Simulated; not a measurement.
A plane-wave DFT run (scalar-relativistic PAW potentials unless the input names others): input and command.

```yaml
crystal:
  lattice:
    - [1.4489924631, 0.8365761886, 5.5221775663]
    - [-1.4489924631, 0.8365761886, 5.5221775663]
    - [0.0, -1.6731523772, 5.5221775663]
  atoms:
    - { symbol: W, position: [0.0, 0.0, 0.0] }
    - { symbol: "N", position: [0.266605479, 0.266605479, 0.266605479] }
    - { symbol: "N", position: [0.733394521, 0.733394521, 0.733394521] }
basis:
  ecutwfc: 420
kpoints:
  mp_grid: { grid: [12, 12, 12] }
hamiltonian:
  xc: pbesol
scf:
  occupations: { method: gaussian, width: 0.03 }
  max_iter: 80
output:
  forces: true
  eigenvalues: true
  stress: true
total_charge: 10
```

```bash
dft run input.yaml --threads 1 --pin off --max-ram 2560MiB --backend cpu --events-out ev --progress --plain --runs-dir out
```

Abridged log:
```
Pseudopotentials: kind: paw
Pseudopotential: W, paw, valence charge 14, recommended cutoff 420 eV (normal)
Pseudopotential: N, paw, valence charge 5, recommended cutoff 420 eV (normal)
Functional definition: PBEsol
Crystal: 3 atoms, lattice volume = 40.164 Å³
Basis set: ecut = 420 eV, 793 PW (Γ), FFT grids on a1−a3, a2−a3, a3, exchange–correlation on 40×40×80 points (8 copies of the dense FFT grid, shifted against one another)
Bands: 11, of which v1, the nominal top of the filled ones, is band 7 counted from 1 (6 counted from 0)
Symmetry: 12 space group operations
Space group: R-3m (ITA 166), of the structure as read, at distance tolerance 3.4e-5 Å
k-points: 189 of 1728
Initial density: superposition of atomic densities (neutral atoms scaled as one to the charged cell's electrons: chi_scale 0, normalization atom), corrected by the library's trained network
Initial wavefunctions: pseudopotential atomic-orbital guess
Functional: x = pbesol(κ = 0.804, μ = 0.12345679), c = pbesol(β = 0.046)
SCF iter   1: F=—  HF=-11131.564928 eV  |F-HF|=—  |Δ(HF+E_count)|=         —  Δρ=7.03e-1  dr2=2.88e2  ethr=1.77e-3  ⟨swp⟩=15.8  Hψ=29849  notcnv=0
SCF iter   2: F=—  HF=-11020.948683 eV  |F-HF|=—  |Δ(HF+E_count)|=    1.11e2  Δρ=3.27e-1  dr2=1.75e1  ethr=1.77e-3  ⟨swp⟩=12.0  Hψ=15072  notcnv=0  defer=71
SCF iter   3: F=—  HF=-11021.579903 eV  |F-HF|=—  |Δ(HF+E_count)|=   6.31e-1  Δρ=1.05e-1  dr2=3.71e0  ethr=1.77e-3  ⟨swp⟩=10.1  Hψ=12167  notcnv=0  defer=33
SCF iter   4: F=—  HF=-11021.300229 eV  |F-HF|=—  |Δ(HF+E_count)|=   2.80e-1  Δρ=4.60e-2  dr2=9.92e-1  ethr=1.77e-3  ⟨swp⟩=6.9  Hψ=9027  notcnv=0  defer=23
SCF iter   5: F=—  HF=-11021.010833 eV  |F-HF|=—  |Δ(HF+E_count)|=   2.89e-1  Δρ=1.92e-2  dr2=1.56e-1  ethr=1.77e-3  ⟨swp⟩=7.6  Hψ=7656  notcnv=0  defer=22
SCF iter   6: F=—  HF=-11020.959414 eV  |F-HF|=—  |Δ(HF+E_count)|=   5.14e-2  Δρ=3.88e-3  dr2=5.29e-3  ethr=1.12e-3  ⟨swp⟩=6.3  Hψ=6276  notcnv=0  defer=22
SCF iter   7: F=—  HF=-11020.958518 eV  |F-HF|=—  |Δ(HF+E_count)|=   8.96e-4  Δρ=5.35e-4  dr2=7.92e-5  ethr=3.78e-5  ⟨swp⟩=6.2  Hψ=6339  notcnv=0  defer=29
SCF iter   8: F=—  HF=-11020.958505 eV  |F-HF|=—  |Δ(HF+E_count)|=   1.33e-5  Δρ=8.28e-5  dr2=1.70e-6  ethr=5.66e-7  ⟨swp⟩=3.6  Hψ=4225  notcnv=0  defer=22
SCF iter   9: F=-11020.958505 eV  HF=-11020.958505 eV  |F-HF|=1.99e-8  |Δ(HF+E_count)|=   2.56e-7  Δρ=1.38e-5  dr2=6.68e-8  ethr=7.14e-10  ⟨swp⟩=15.8  Hψ=26424  notcnv=0
SCF 1 converged in 9 iterations: F = -11020.958505 eV  dr2 = 6.68e-8
SCF converged after 9 iterations
Free energy (F): -11020.958505 eV
Harris-Foulkes:  -11020.958505 eV  (|F-HF|=1.99e-8)
Internal energy: -11020.957677 eV  (E = F + TS)
E sigma→0 (E₀):  -11020.958091 eV
Entropy (-TS):   -0.000828 eV (-0.276 meV/atom)
Fermi energy:    -10.148270 eV
--- Forces (eV/Å), atoms counted from 1 ---
  atom   1  W      0.00000000     0.00000000     0.00000000
  atom   2  N      0.00000000     0.00000000   -68.81394975
  atom   3  N      0.00000000     0.00000000    68.81394975
--- Stress (GPa, compression-positive) ---
      357.820335       0.000000       0.000000
        0.000000     357.820335       0.000000
        0.000000       0.000000    -388.383168
  P = ⅓ Tr σ = 109.0858 GPa (1090.858 kbar)
```

**Question.** What is wrong with this input?

**Answer.** The fault is a net charge on a solid that should be neutral, 10 electrons a cell too few, offset by a uniform background, so that energy and pressure hang on that convention (total_charge: not typed → 10, the first being the value of the sound run). Setting it back cures it. The run converged all the same, with a total energy on another zero, pressure 109.09 GPa (with the neutralising background of the charged cell), largest force 68.814 eV/Å, no gap on the mesh, so convergence alone doesn't show that an input is right. A reference run from the same start on usual settings converged with pressure 8.52 GPa, largest force 0.489 eV/Å, gap on the mesh 0.43 eV.

It took 13 s on 1 thread of Arm Neoverse V1 (shared host), peak memory 0.36 GiB.